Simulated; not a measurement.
Runs of the program on In2Au. The structure is cubic, space group Fm-3m (No. 225). The conventional cell has a = 6.502 Å, b = 6.502 Å, c = 6.502 Å, α = 90.00°, β = 90.00°, γ = 90.00°. Au (site symmetry m-3m) has 8 In at 2.82 Å as nearest neighbours. In (site symmetry -43m) has 4 Au at 2.82 Å as nearest neighbours.

```csv
level,cutoff (eV),points for each segment of the path,gap on the mesh (eV),pressure (GPa)
HSEsol,420,4,none,(a)
PBEsol,420,14,none,(b)
HSE03,420,4,none,3.5
LDA,420,14,none,-1.2
r2SCAN,500,14,none,2.7
```

Alike in all rows: task band structure; potentials or basis built-in PAW; no spin polarisation; cell as given; k mesh 4 × 4 × 4; smearing fermi-dirac 0.05 eV; the mesh is coarse, so values aren't converged.

Problem. Estimate the missing entries.

Solution. (a) 0.1; (b) 1.2.

Caveats: all runs use coarse meshes; spin-orbit coupling is left out, which moves the levels of the heavy elements; the PAW data sets come from PBE, with cores solved anew for the run's functional, which leaves a small shift of forces and pressure; the thresholds are loose for stress (some runs).

A k mesh can miss the band edges, and the runs leave out spin-orbit coupling on Au, In.

A gap of «none» marks a metal or a gap under the smearing width.

Wall time of the runs with 3 atoms in the input: PBEsol band structure, 4.2 s; LDA band structure, 6.6 s; r2SCAN band structure, 8.2 s; HSE03 band structure, 92 s; HSEsol band structure, 1.7 min. They ran on 2 threads of Arm Neoverse V2 or Intel Xeon 6975P-C (Granite Rapids). Each time covers all that its run computed. The hosts were shared, and the program was a development build.
